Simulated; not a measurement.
# One atom moved along a line in InGaP₂

The calculation used DFT PBEsol, scalar-relativistic, plane waves, PAW. Cutoff 420 eV, Γ-centred 12×12×12 k-points, Gaussian smearing of 0.05 eV. No spin polarisation. Energies are free energies at this smearing, counted from the undisturbed cell; pressure is positive in compression.

The undisturbed cell (as given, not relaxed at this level; it stands at -2.6 GPa, and it needn't be the usual structure):

```
In Ga P
1.0
     2.02737    1.17050    6.63434
    -2.02737    1.17050    6.63434
     0.00000   -2.34101    6.63434
In Ga P
1 1 2
Cartesian
  0.0000 0.0000 9.9564
  0.0000 0.0000 0.0044
  0.0000 0.0000 2.3799
  0.0000 0.0000 12.5381
```

Atom 2 (Ga) is moved by x along the Cartesian unit vector (1.000, 0.000, 0.000); the cell and all other atoms stay fixed.

| x (Å) | ΔE (meV/cell) | force along x on the moved atoms (eV/Å) | pressure (GPa) | gap on the mesh (eV) |
| --- | --- | --- | --- | --- |
| -0.2000 | ? | ? | -2.1 | 0.38 |
| -0.1000 | 34.7 | 0.70 | -2.5 | 0.42 |
| 0.0000 | 0.0 | 0.00 | -2.6 | 0.48 |
| 0.0250 | 2.2 | -0.17 | -2.6 | 0.47 |
| 0.0500 | 8.6 | -0.35 | -2.6 | 0.45 |
| 0.0750 | 19.5 | -0.52 | -2.5 | 0.44 |
| 0.1250 | ? | -0.87 | -2.4 | ? |
| 0.1500 | 78.4 | -1.05 | -2.3 | 0.40 |
| 0.1750 | 106.9 | -1.23 | -2.2 | 0.39 |

By symmetry 0.2000 repeats -0.2000, -0.1500 repeats 0.1500, 0.1000 repeats -0.1000, -0.0500 repeats 0.0500 in energy; the slope of the energy along the path changes sign there.

Task: Give the withheld values.

Result: ΔE (meV/cell) at x (Å) = -0.2000: 140.1; force along x on the moved atoms (eV/Å) at x (Å) = -0.2000: 1.42; ΔE (meV/cell) at x (Å) = 0.1250: 54.3; gap on the mesh (eV) at x (Å) = 0.1250: 0.41.

Time and hardware: 9 of the runs behind this (PBEsol single point; inputs of 4 atoms) took 10 to 44 s of wall time each (median 43 s), on 2 threads of Intel Xeon 6975P-C (Granite Rapids). Launch command: `dft run input.yaml --threads 2 --pin off --max-ram 5120MiB --backend cpu --events-out ev --progress --plain --runs-dir out`. The hosts were shared, so the times are rough. The program was a development build.
